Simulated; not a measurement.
**TaN: the effect of functional**

Crystal: TaN.

```
CELL_PARAMETERS angstrom
2.99562 0.00000 0.00000
-1.49781 2.59429 0.00000
0.00000 0.00000 2.93954
ATOMIC_POSITIONS crystal
Ta 0.00000 0.00000 0.50000
N 0.66667 0.33333 0.00000
```

The cell isn't the ideal one: volume scaled by 1.06.

Alike in all runs:

```yaml
Program: an electronic-structure code
Task: single point
Potentials_or_basis: all-electron LAPW, scalar-relativistic
Basis_error_allowed: 0.001 eV/atom
k_mesh: 10 × 10 × 9
Occupations: fermi-dirac, width 0.05 eV
Spin: no spin polarisation
```

```tsv
functional	cutoff	pressure (GPa)
LDA	334 eV (chosen from the basis error)	-28.3
PBEsol	335 eV (chosen from the basis error)	?
r2SCAN	335 eV (chosen from the basis error)	-18.5
```

Task: What does the run with functional PBEsol give?

Result: Pressure -22.2 GPa.

Runs at the PBE level aren't shown here.

Run times: 3 timed runs behind this (inputs of 2 atoms) took 24 to 29 s of wall time each, on one thread of AMD EPYC 7R13 (Zen 3). The hosts were shared with other jobs. The program was a development build.
